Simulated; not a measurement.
A calculation with the unnamed code. Plane-wave DFT: an element X is put into a periodic supercell of the crystal below and the atoms relax. X is one of the candidates, and is told by the neutral defect's formation energy over the elements (uncorrected), its moments where the run had spin, and its relaxed neighbours, eight at most.

```
cell
1.0
    -2.1501    2.1501    4.9447
     2.1501   -2.1501    4.9447
     2.1501    2.1501   -4.9447
La Si Ir
1 3 1
Direct
  0.9987 0.9987 0.0000
  0.7623 0.2623 0.5000
  0.2623 0.7623 0.5000
  0.4121 0.4121 0.0000
  0.6541 0.6541 0.0000
```

- host atoms in supercell: 25
- functional: PBE
- wave cutoff: 420 eV
- k mesh: 3, 3, 3
- k shift: 0, 0, 0 mesh steps
- gaussian smearing: 0.05 eV
- start displacement: 0.05 angstrom
- electrons started on: no chosen atoms
- candidate elements: Li, O, F, Na, Sr, Hf
- found formation energy: 1.499 eV
- found largest move from host sites: 0.295 angstrom

```csv
supercell vector,supercell times a (host cell vectors),supercell times b (host cell vectors),supercell times c (host cell vectors)
A,1,-1,-1
B,1,0,2
C,-2,-1,-2
```

```tsv
change element	change kind	change place a (host cell vectors)	change place b (host cell vectors)	change place c (host cell vectors)
X	interstitial	0	-1.4583	-0.5417
```

```csv
found neighbour element,found neighbour distance (angstrom)
Si,2.402
Si,2.46
Si,2.46
La,2.463
La,2.463
Ir,2.484
Ir,2.484
Si,2.594
```

Task: Which element is X?

Result: Li.

Caveats: one random start near the defect, so other minima are possible; the supercell is small.

Wall time of the runs: PBE single point (25 atoms), 6.2 s; PBE cell relaxation (5 atoms), 25 s; PBE relaxation (26 atoms), 2.3 min. They ran on 8 threads of Arm Neoverse V1. Launch command: `dft run input.yaml --threads 8 --pin off --max-ram 14336MiB --backend cpu --events-out ev --progress --plain --runs-dir out`. This isn't a like-for-like benchmark. The machines were shared, and the program was a development build.
